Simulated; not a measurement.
# ZrZn: moving Zn off its site

ZrZn, Pm-3m, a = 3.336 Å (as given, not relaxed at this level: -4.3 GPa). The structure is a COD entry; whether it is the stable form wasn't checked. The program: PBEsol, PAW, 420 eV, Γ-centred 14×14×14 mesh on 2 atoms, Gaussian smearing 0.15 eV; no spin polarisation.

```yaml
crystal:
  lattice:
    - [3.33600, 0.00000, 0.00000]
    - [0.00000, 3.33600, 0.00000]
    - [0.00000, 0.00000, 3.33600]
  atoms:
    - { symbol: Zr, position: [0.50000, 0.50000, 0.50000] }
    - { symbol: Zn, position: [0.00000, 0.00000, 0.00000] }
```

Atom 2 (Zn) moves by x along the unit vector (-0.577, -0.577, -0.577), with its periodic images; all else is held. y is the free energy of the cell over the start, F the force along the path summed over the moved atoms. Symmetry makes y even in x.

| x (Å) | y (meV) | F (eV/Å) |
| --- | --- | --- |
| -0.200 | ? | ? |
| -0.100 | 19.4 | 0.39 |
| 0.000 | 0.0 | 0.00 |
| 0.025 | 1.2 | -0.10 |
| 0.050 | 4.8 | -0.19 |
| 0.075 | 10.9 | -0.29 |
| 0.125 | 30.5 | -0.50 |
| 0.150 | 44.2 | -0.60 |
| 0.175 | 60.6 | -0.71 |

Q: Fit y = c2 x² + c4 x⁴ to the energies of the other rows, give the force constant, and predict energy and force of the missing row.

A: Least squares on the rows shown. y = 1924 x² + 1804 x⁴. The force constant is 2 c2 = 3.85 eV/Å², for the cell as given, at -4.3 GPa (for all images moving together, not for a lone atom). With two atoms in a cubic cell this is the optical mode at Γ (in a metal it hangs on mesh and smearing): ω = 521.5 √(2 c2/μ) = 166 cm⁻¹ for μ = 38.08 u. The force −dy/dx at the missing row is 0.83 eV/Å (computed 0.83). At x = -0.200 the fit asked for gives 79.8 meV. The run gave 79.9 meV, so the fit is 0.1 meV too low, a small miss on the scale of the series.

Run times: 9 of the runs behind this (PBEsol single point; inputs of 2 atoms) took 1.1 to 21 s of wall time each (median 15 s), on one thread of AMD EPYC 9R45 (Zen 5) or Arm Neoverse V2. Launch command: `dft run input.yaml --threads 1 --pin off --max-ram 2560MiB --backend cpu --events-out ev --progress --plain --runs-dir out`. The hosts were shared, and the program was a development build.
